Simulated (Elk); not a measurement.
An Elk run on CdSe with settings drawn from a wide range, so not all are converged; totals and levels move with the basis, and no second program has checked them. Theory: DFT, revPBE, all-electron APW+lo, Dirac cores, scalar-relativistic bands (Elk 11.2.3 with local patches). Elk's input is in atomic units.

Command: `OMP_NUM_THREADS=1 elk` The run took 36 s on 1 thread of Arm Neoverse N1, on a shared host, peak memory 0.1 GiB.

```
tasks
  0
  110
  115
  10
  21

xctype
  21

rgkmax
  6.5

gmaxvr
  16

lmaxapw
  10

lmaxo
  8

lmaxi
  3

nrmtscf
  1.5

nempty
  4

epspot
  1e-05

epsengy
  0.0001

maxscl
  60

swidth
  0.0005

stype
  0

lradstp
  4

mixtype
  3

hmaxvr
  6

tforce
  .false.

lorbcnd
  .true.

sppath
  './'

avec
  0.00000000000 5.39454279450 5.39454279450
  5.39454279450 0.00000000000 5.39454279450
  5.39454279450 5.39454279450 0.00000000000

atoms
  2
  'Cd.in'
  1
  0.000000000000 0.000000000000 0.000000000000   0.000 0.000 0.000
  'Se.in'
  1
  0.500000000000 0.500000000000 0.500000000000   0.000 0.000 0.000

ngridk
  5 5 5

wplot
  120 100 1
  -0.55 0.3

plot1d
  8 30
  0.0000000000 0.0000000000 0.0000000000
  0.5000000000 0.0000000000 0.5000000000
  0.6250000000 0.2500000000 0.6250000000
  0.3750000000 0.3750000000 0.7500000000
  0.0000000000 0.0000000000 0.0000000000
  0.5000000000 0.5000000000 0.5000000000
  0.5000000000 0.2500000000 0.7500000000
  0.5000000000 0.0000000000 0.5000000000
```

Muffin-tin radii in the species files: Cd 2.08, Se 1.92 bohr.

The cell is the one relaxed in the Materials Project (mp-1055), not relaxed further here; entries there can be hypothetical. The listed cell was then made from it by scaling, straining or moving an atom.

INFO.OUT:

```
┌─────────────────────────┐
│ Elk code version 11.2.3 │
└─────────────────────────┘

All units are atomic (Hartree, Bohr, etc.)

┌─────────────────────────────────────────────────┐
│ Ground-state run starting from atomic densities │
└─────────────────────────────────────────────────┘

Lattice vectors :
   0.000000000       5.394542795       5.394542795
   5.394542795       0.000000000       5.394542795
   5.394542795       5.394542795       0.000000000

Reciprocal lattice vectors :
 -0.5823649516      0.5823649516      0.5823649516
  0.5823649516     -0.5823649516      0.5823649516
  0.5823649516      0.5823649516     -0.5823649516

Unit cell volume      :    313.9741719
Brillouin zone volume :   0.7900338169

Muffin-tin inner radius fraction :   0.1000000000E-01

Nuclei treated as point charges

Species : 1 (Cd)
 parameters loaded from : Cd.in
 name : cadmium
 nuclear charge    :   -48.00000000
 electronic charge :    48.00000000
 atomic mass :    204912.7176
 muffin-tin radius :    2.080000000
 number of radial points in muffin-tin :    897
 inner part over the whole radius :   0.9780441315E-02
 number on inner part of muffin-tin    :    641
 approximate nuclear radius :   0.8708852602E-04
 number of mesh points to nuclear radius :    339
 atomic positions (lattice), magnetic fields (Cartesian) :
  1 :   0.00000000  0.00000000  0.00000000    0.00000000  0.00000000  0.00000000

Species : 2 (Se)
 parameters loaded from : Se.in
 name : selenium
 nuclear charge    :   -34.00000000
 electronic charge :    34.00000000
 atomic mass :    143935.2749
 muffin-tin radius :    1.920000000
 number of radial points in muffin-tin :    749
 inner part over the whole radius :   0.9193891260E-02
 number on inner part of muffin-tin    :    529
 approximate nuclear radius :   0.7785908700E-04
 number of mesh points to nuclear radius :    275
 atomic positions (lattice), magnetic fields (Cartesian) :
  1 :   0.50000000  0.50000000  0.50000000    0.00000000  0.00000000  0.00000000

Total number of atoms per unit cell :    2
Total muffin-tin volume :    67.34234236
 ratio of muffin-tin to unit cell volume :   0.2144837009

Spin treatment :
 spin-unpolarised

Number of Bravais lattice symmetries :   48
Number of crystal symmetries         :   48
Crystal has inversion symmetry
Real symmetric eigensolver will be used

k-point grid :      5     5     5
k-point offset :    0.000000000       0.000000000       0.000000000
k-point set is reduced with full crystal symmetry group
Total number of k-points :       10

Muffin-tin radius times maximum |G+k| :    6.500000000
 using average radius
Maximum |G+k| for APW functions       :    3.250000000
Maximum (1/2)|G+k|²                   :    5.281250000
Maximum |G| for potential and density :    16.00000000
Constant for pseudocharge density :    8
 order of it for each species :   15  15
 order of it for pair densities of each species (exact exchange by exxq0 0: 17) :    9   7
Radial integration step length :    4

G-vector grid sizes :     40    40    40
Number of G-vectors :    21595

Maximum angular momentum used for
 APW functions            :   10
 outer part of muffin-tin :    8
 inner part of muffin-tin :    3

Total nuclear charge    :   -82.00000000
Total core charge       :    48.00000000
Total valence charge    :    34.00000000
Total excess charge     :    0.000000000
Total electronic charge :    82.00000000

Effective Wigner radius, rₛ :   0.9705036074

Number of empty states         :      8
Total number of valence states :     26
Total number of core states    :     48

Conduction state local-orbitals added automatically
Third-order local-orbitals added for an l without core states : F
Total number of local-orbitals :    194

Exchange-correlation functional :     21     0     0
 Revised PBE, Zhang-Yang, Phys. Rev. Lett. 80, 890 (1998)
 gradient requirement :    1
 generalised gradient approximation (GGA)

Smearing type :    0
 Gaussian
Smearing width :   0.5000000000E-03
Effective electronic temperature (K) :    157.8875124

Mixing type :    3
 Broyden mixing, J. Phys. A: Math. Gen. 17, L317 (1984)

Kohn-Sham potential initialised from atomic data

┌──────────────────────────────┐
│ Self-consistent loop started │
└──────────────────────────────┘

┌─────────────────┐
│ Loop number : 1 │
└─────────────────┘

Energies :
 Fermi                       :     0.10838478346564
 sum of occupied eigenvalues :     -4769.7654864743
 electron kinetic            :      8355.2921711814
 core electron kinetic       :      7962.8993321223
 Coulomb                     :     -16139.331606392
 Coulomb potential           :     -12805.346161883
 nuclear-nuclear             :     -900.00726931548
 electron-nuclear            :     -17690.031300125
 Hartree                     :      2450.7069630494
 Madelung                    :     -9736.6585254498
 xc potential                :     -319.71149577234
 exchange                    :     -238.91873173702
 correlation                 :     -4.2453995602406
 electron entropic           :    -0.22135578180439E-12
 total energy                :     -8027.2035665074

Density of states at Fermi energy :   0.1770846254E-05
 (states/Hartree/unit cell)

Estimated indirect band gap :   0.2489960173E-01
 from k-point 7 to k-point 8
Estimated direct band gap   :   0.5703715919E-01
 at k-point 1

Charges :
 core                        :    48.00000000
 valence                     :    34.00000000
 interstitial                :    5.764999015
 muffin-tins (core leakage)
  species : 1 (Cd)
   atom 1                    :    45.15762109     (  0.3844249063E-02)
  species : 2 (Se)
   atom 1                    :    31.07737990     (  0.1329768362E-02)
 total in muffin-tins        :    76.23500098
 total calculated charge     :    81.99480352
 total charge                :    82.00000000
 error                       :   0.5196483275E-02

┌─────────────────┐
│ Loop number : 2 │
└─────────────────┘

Energies :
 Fermi                       :     0.10944432532618
 sum of occupied eigenvalues :     -4769.7321993645
 electron kinetic            :      8355.1280887375
 core electron kinetic       :      7962.7588481902
 Coulomb                     :     -16139.359410137
 Coulomb potential           :     -12805.301456258
 nuclear-nuclear             :     -900.00726931548
 electron-nuclear            :     -17690.132433719
 Hartree                     :      2450.7802928979
 Madelung                    :     -9736.7086820076
 xc potential                :     -319.55883184376
 exchange                    :     -238.92063599687
 correlation                 :     -4.2454811944050
 electron entropic           :    -0.22135578180444E-12
 total energy                :     -8027.3974385905

Density of states at Fermi energy :   0.1770846254E-05
 (states/Hartree/unit cell)

Estimated indirect band gap :   0.2440039549E-01
 from k-point 7 to k-point 8
Estimated direct band gap   :   0.5652559696E-01
 at k-point 1

Charges :
 core                        :    48.00000000
 valence                     :    34.00000000
 interstitial                :    5.764608388
 muffin-tins (core leakage)
  species : 1 (Cd)
   atom 1                    :    45.16135663     (  0.3841260276E-02)
  species : 2 (Se)
   atom 1                    :    31.07403499     (  0.1330247404E-02)
 total in muffin-tins        :    76.23539161
 total calculated charge     :    81.99480595
 total charge                :    82.00000000
 error                       :   0.5194049423E-02

RMS change in Kohn-Sham potential (target) :   0.2031078179     (  0.1000000000E-04)
Absolute change in total energy (target)   :   0.1938720831     (  0.1000000000E-03)

[... loops left out ...]

┌──────────────────┐
│ Loop number : 17 │
└──────────────────┘

Energies :
 Fermi                       :     0.20808012598652
 sum of occupied eigenvalues :     -4763.7680506925
 electron kinetic            :      8356.0948278069
 core electron kinetic       :      7962.1599113114
 Coulomb                     :     -16139.479452518
 Coulomb potential           :     -12803.243225787
 nuclear-nuclear             :     -900.00726931548
 electron-nuclear            :     -17692.446073746
 Hartree                     :      2452.9738905430
 Madelung                    :     -9737.8578396247
 xc potential                :     -316.61965271259
 exchange                    :     -238.96066139305
 correlation                 :     -4.2489667098610
 electron entropic           :    -0.36087216364142E-04
 total energy                :     -8026.5942889013

Density of states at Fermi energy :    288.6977309
 (states/Hartree/unit cell)

Estimated indirect band gap :   0.5577933023E-02
 from k-point 8 to k-point 1
Estimated direct band gap   :   0.3031201438E-01
 at k-point 1

Charges :
 core                        :    48.00000000
 valence                     :    34.00000000
 interstitial                :    5.740525840
 muffin-tins (core leakage)
  species : 1 (Cd)
   atom 1                    :    45.33534098     (  0.3725765863E-02)
  species : 2 (Se)
   atom 1                    :    30.92413318     (  0.1333222970E-02)
 total in muffin-tins        :    76.25947416
 total calculated charge     :    81.99491030
 total charge                :    82.00000000
 error                       :   0.5089701051E-02

RMS change in Kohn-Sham potential (target) :   0.3371402495E-06 (  0.1000000000E-04)
Absolute change in total energy (target)   :   0.2323451008E-04 (  0.1000000000E-03)

Convergence targets achieved

┌──────────────────┐
│ Loop number : 18 │
└──────────────────┘

Energies :
 Fermi                       :     0.20808003037854
 sum of occupied eigenvalues :     -4763.7680645722
 electron kinetic            :      8356.0948168663
 core electron kinetic       :      7962.1599043973
 Coulomb                     :     -16139.479453165
 Coulomb potential           :     -12803.243225289
 nuclear-nuclear             :     -900.00726931548
 electron-nuclear            :     -17692.446075689
 Hartree                     :      2452.9738918397
 Madelung                    :     -9737.8578405202
 xc potential                :     -316.61965614936
 exchange                    :     -238.96066150518
 correlation                 :     -4.2489666992439
 electron entropic           :    -0.36087164250285E-04
 total energy                :     -8026.5943005901

Density of states at Fermi energy :    288.6973140
 (states/Hartree/unit cell)

Estimated indirect band gap :   0.5577975209E-02
 from k-point 8 to k-point 1
Estimated direct band gap   :   0.3031206865E-01
 at k-point 1

Charges :
 core                        :    48.00000000
 valence                     :    34.00000000
 interstitial                :    5.740525768
 muffin-tins (core leakage)
  species : 1 (Cd)
   atom 1                    :    45.33534093     (  0.3725766377E-02)
  species : 2 (Se)
   atom 1                    :    30.92413331     (  0.1333222863E-02)
 total in muffin-tins        :    76.25947423
 total calculated charge     :    81.99491030
 total charge                :    82.00000000
 error                       :   0.5089701355E-02

┌──────────────────────────────┐
│ Self-consistent loop stopped │
└──────────────────────────────┘

Warning : core states of species 1 leak from the muffin-tin :   0.3725766377E-02

Warning : core states of species 2 leak from the muffin-tin :   0.1333222863E-02

Wrote STATE.OUT
```

Elk prints its gap estimates for metals too, where they mean nothing.
